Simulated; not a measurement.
All numbers below come from DFT PBE, scalar-relativistic, plane waves, PAW, and for the lanthanide a 4f-in-core norm-conserving potential. All cells share a 660 eV cutoff and Γ-centred k meshes spaced about 0.3 Å⁻¹ or finer (0.25 for metals, 2π included). No spin polarisation. Cell and atoms relax within the symmetry of the start, first on a coarse mesh.

One candidate of a structure search for Pr₂TeO₂ was a random cell (C2/m), with a guessed size:

```xyz
5
Lattice="4.5528 -2.7089 0.0000 4.5528 2.7089 0.0000 -0.4002 0.0000 4.7069" Properties=species:S:1:pos:R:3 pbc="T T T"
Pr    2.2764    1.3545    0.0000
Pr    2.2764   -1.3545    0.0000
Te   -0.2001    0.0000    2.3534
O     2.0449    0.0000    1.5599
O     6.6605    0.0000    3.1470
```

Task: What does it relax into?

Result: It goes from C2/m at 23.2 Å³/atom to Cmmm at 26.6 Å³/atom. Conventional cell: a = 6.731 Å, b = 11.396 Å, c = 3.470 Å. Pr has 4 O at 2.45 Å and 2 Te at 3.31 Å; Te has 4 Pr at 3.31 Å, 2 Te at 3.47 Å and 4 O at 3.66 Å; O is surrounded by 4 Pr at 2.45 Å, 4 O at 3.45–3.47 Å and 2 Te at 3.66 Å.

```cif
data_structure
_symmetry_space_group_name_H-M 'P 1'
_symmetry_Int_Tables_number 1
_cell_length_a 6.6176
_cell_length_b 6.6176
_cell_length_c 3.4704
_cell_angle_alpha 90.000
_cell_angle_beta 90.000
_cell_angle_gamma 118.865
_cell_volume 133.10
loop_
_atom_site_label
_atom_site_type_symbol
_atom_site_fract_x
_atom_site_fract_y
_atom_site_fract_z
_atom_site_occupancy
Pr1 Pr 0.50000 0.00000 0.50000 1
Pr2 Pr 0.00000 0.50000 0.50000 1
Te1 Te 0.00000 0.00000 0.50000 1
O1 O 0.28236 0.71764 0.00000 1
O2 O 0.71764 0.28236 0.00000 1
```

Task: Compare it with the best structure found for Pr₂TeO₂ at this level.

Result: It lies 0.53 eV/atom above the lowest cell, into which a cell as deposited in COD also relaxes. Space group I4/mmm (No. 139), tetragonal, a = 4.105 Å, c = 13.111 Å. Around Pr lie 4 O at 2.37 Å, 4 Te at 3.58 Å, 4 Pr at 3.75 Å, 5 Pr at 4.10–4.18 Å and 1 Te at 4.46 Å; Te is surrounded by 8 Pr at 3.58 Å, 8 O at 3.87 Å and 4 Te at 4.10 Å; O is surrounded by 4 Pr at 2.37 Å, 4 O at 2.90 Å and 4 Te at 3.87 Å. Counting O or Te atoms around Pr (for each partner element, those within 1.25 times its shortest distance or 1.15 times the sum of covalent radii, where it is the nearest in units of that sum or under 1.3; a plus sign parts groups by distance over the sum of covalent radii), the guess's end has Pr 6 and the lowest cell has Pr 4+4+1. The lowest cell has 22.1 Å³/atom and a gap of 1.66 eV on its mesh, against no gap for the guess's end.

These runs have no spin–orbit coupling, which can matter for Te. Kohn–Sham gaps at this level usually fall short of measured ones. The missing spin–orbit coupling can work the other way here. The guess's end is held by its symmetry and can be a saddle point. Forms with larger cells weren't tried and may lie lower. Some types were kept out of the candidates beforehand, so the set may lack a known form.

The lanthanide is trivalent by construction, without f bands, f moments or other valences.

Time and hardware: 5 of the runs behind this (inputs of 5 atoms; 1 unconverged or failed) lasted 69 s to 4.8 min of wall time each (median 96 s), on one thread of Intel Xeon Platinum 8375C (Ice Lake). Launch command: `dft run input.yaml --threads 1 --pin off --max-ram 2816MiB --backend cpu --events-out ev --progress --plain --runs-dir out`. The hosts were shared, so the times are rough. The program was a development build.
